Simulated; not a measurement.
A crystal relaxed with r2SCAN has space group R3m:H (No. 160) and a = 7.957 Å, c = 10.178 Å.

| atom | site | x | y | z |
| --- | --- | --- | --- | --- |
| Cs | 3a | 0.3333 | 0.6667 | 0.5613 |
| Xx | 3a | 0.0000 | 0.0000 | 0.3684 |
| Br | 9b | 0.6844 | 0.8422 | 0.2409 |

With r2SCAN the gap is 1.66 eV and direct, at T. The HSE06 gap is direct at T: 2.00 eV. With PBE the gap is 1.37 eV and direct, at T. Meshes: r2SCAN 4×4×4, HSE06 4×4×4, PBE 4×4×4.

Q: Which element is Xx?
A. Sn
B. Ge
C. Pb
D. Si

A: B. Xx is Ge: CsGeBr3 (R3m) from a database of computed structures. Cs has 12 Br at 3.98–4.14 Å; Ge has 6 Br at 2.53–3.20 Å; Br has 2 Ge at 2.53–3.20 Å and 4 Cs at 3.98–4.14 Å.

The values are computed, spin-unpolarised, and not measurements.

Spin-orbit coupling is left out.

The meshes of the hybrids are coarse, so their gaps aren't converged to the digits shown.

Time and hardware: 7 timed runs behind this (inputs of 5 atoms) needed 2.9 s to 2.4 min of wall time each (median 18 s), on 4 threads of Intel Xeon Platinum 8488C (Sapphire Rapids). The hosts were shared with other jobs. The program was a development build.
